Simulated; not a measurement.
Phonons of LaBi (Fm-3m)

```
CELL_PARAMETERS angstrom
0.00000 3.27840 3.27840
3.27840 0.00000 3.27840
3.27840 3.27840 0.00000
ATOMIC_POSITIONS crystal
La 0.00000 0.00000 0.00000
Bi 0.50000 0.50000 0.50000
```

Unless marked otherwise, the numbers come from PBEsol, all-electron LAPW, scalar-relativistic. k mesh 10×10×10, Fermi-Dirac smearing of 0.080 eV, basis error target 0.5 meV/atom. The cell was relaxed by PAW under this functional.

Atoms are displaced by 0.01 Å in the smallest supercells that hold the wave vectors of a 2×2×2 mesh. Negative values stand for unstable modes.

(1) What are the phonon energies at the solved wave vectors, in meV?

(2) Is the structure dynamically stable at these wave vectors?

(3) How do the optical zone-centre modes decompose, and which are active?

(4) How well do frozen-core PAW files reproduce these all-electron values?

(5) The cell is scaled evenly to 69.063 and 71.881 Å³ (from 70.472), with free atoms relaxed and the shape held. What are the mode Grüneisen parameters γ = −d ln ω/d ln V?

## Answers

(1) 

| q | point | modes (meV) |
| --- | --- | --- |
| 0.000 0.000 0.000 | Gamma | 13.62 (×3) |
| 0.500 0.000 0.000 | L | 9.90 (×2), 11.38, 11.50 (×2), 16.81 |
| 0.500 0.500 0.000 | X | 5.81 (×2), 7.35, 13.95 (×2), 15.09 |

(2) Yes, no mode is unstable there; wave vectors off this mesh aren't tested.

(3) Point group m-3m: Γ_opt = T1u.

```json
{"label": "T1u", "meV": "13.62", "activity": "IR", "mostly": "La (60 %)"}
```

In a metal the activity is that of symmetry alone; free carriers screen the infrared modes.

(4) With a cutoff of 420 eV and displacements of 0.0025 Å, the r.m.s. difference over the modes is 0.1 cm⁻¹; the largest difference is 109.8 (PAW) against 109.8 cm⁻¹ (LAPW).

(5) For the highest mode, 139.2 cm⁻¹ in the small cell and 132.1 in the large one give γ ≈ 1.31. From the change of the dynamical matrix on each mode:

```json
{"point": "Gamma", "cm⁻¹": "109.8", "γ": "2.02"}
{"point": "L", "cm⁻¹": "79.9", "γ": "1.69"}
{"point": "L", "cm⁻¹": "91.8", "γ": "1.24"}
{"point": "L", "cm⁻¹": "92.7", "γ": "2.28"}
{"point": "L", "cm⁻¹": "135.6", "γ": "1.31"}
{"point": "X", "cm⁻¹": "46.9", "γ": "0.14"}
{"point": "X", "cm⁻¹": "59.3", "γ": "-0.20"}
{"point": "X", "cm⁻¹": "112.5", "γ": "2.29"}
{"point": "X", "cm⁻¹": "121.7", "γ": "2.36"}
```

Weighted by the modes' heat capacities at 300 K, the mean on this mesh is 1.53; it moves with the q mesh, and a coarse one overweights the zone boundary. Rows under −0.05 (1 here) are modes that soften under compression and pull towards negative thermal expansion.

Limits of these numbers: responses of metals move with mesh and smearing; no spin-orbit coupling on heavy atoms; the frozen-core PAW files of the compared runs were fitted under PBE, their cores solved anew for this functional.

Of two of the runs behind this (PBEsol phonon), the shorter took 3.3 min of wall time and the longer 20 min, on one thread of Intel Xeon Platinum 8488C (Sapphire Rapids). Launch command: `dft run input.yaml --threads 1 --pin off --max-ram 3072MiB --backend cpu --events-out ev --progress --plain --runs-dir out`. The hosts were shared, so the times are rough. The program was a development build.
